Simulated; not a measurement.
Input and command of a calculation (plane waves; scalar-relativistic PAW potentials unless the input names others):

```yaml
crystal:
  lattice:
    - [2.6697137336, 0.0, 0.0]
    - [0.0, 7.0076614623, 0.0]
    - [0.0, 0.0, 35.5904207119]
  atoms:
    - { symbol: Ox, position: [0.0, 0.0, 0.3090719295] }
    - { symbol: W, position: [0.0, 0.5, 0.3523269466] }
    - { symbol: W, position: [0.5, 0.0, 0.3523269466] }
    - { symbol: O, position: [0.5, 0.2803169763, 0.3523269466] }
    - { symbol: O, position: [0.5, 0.7196830237, 0.3523269466] }
    - { symbol: O, position: [0.0, 0.0, 0.3955819638] }
    - { symbol: O, position: [0.0, 0.5, 0.4075206317] }
    - { symbol: W, position: [0.0, 0.0, 0.4507756489] }
    - { symbol: W, position: [0.5, 0.5, 0.4507756489] }
    - { symbol: O, position: [0.5, 0.7803169763, 0.4507756489] }
    - { symbol: O, position: [0.5, 0.2196830237, 0.4507756489] }
    - { symbol: O, position: [0.0, 0.5, 0.4940306661] }
    - { symbol: O, position: [0.0, 0.0, 0.5059693339] }
    - { symbol: W, position: [0.0, 0.5, 0.5492243511] }
    - { symbol: W, position: [0.5, 0.0, 0.5492243511] }
    - { symbol: O, position: [0.5, 0.2803169763, 0.5492243511] }
    - { symbol: O, position: [0.5, 0.7196830237, 0.5492243511] }
    - { symbol: O, position: [0.0, 0.0, 0.5924793683] }
    - { symbol: O, position: [0.0, 0.5, 0.6044180362] }
    - { symbol: W, position: [0.0, 0.0, 0.6476730534] }
    - { symbol: W, position: [0.5, 0.5, 0.6476730534] }
    - { symbol: O, position: [0.5, 0.7803169763, 0.6476730534] }
    - { symbol: O, position: [0.5, 0.2196830237, 0.6476730534] }
    - { symbol: O, position: [0.0, 0.5, 0.6909280705] }
basis:
  ecutwfc: 420
kpoints:
  mp_grid: { grid: [13, 5, 1] }
hamiltonian:
  xc: pbesol
scf:
  occupations: { method: gaussian, width: 0.1 }
  max_iter: 60
output:
  forces: true
  eigenvalues: true
  stress: true
efield:
  axis: 3
  dipole_correction: true
  ramp_width: 0.04
```

```bash
dft run input.yaml --threads 2 --pin off --max-ram 5120MiB --backend cpu --events-out ev --progress --plain --runs-dir out
```

Task: What will the program do with this input?

Result: The program refuses it, because of an unknown element (crystal.atoms[0].symbol: "O" → "Ox"). With the sound run's settings it is accepted.

Abridged log:
```
Error: YAML parse error: error: line 7 column 17: `Ox` is not an element symbol (H … Og, case-exact)
 --> <input>:7:17
  |
5 |     - [0.0, 0.0, 35.5904207119]
6 |   atoms:
7 |     - { symbol: Ox, position: [0.0, 0.0, 0.3090719295] }
  |                 ^ `Ox` is not an element symbol (H … Og, case-exact)
8 |     - { symbol: W, position: [0.0, 0.5, 0.3523269466] }
9 |     - { symbol: W, position: [0.5, 0.0, 0.3523269466] }
  |
```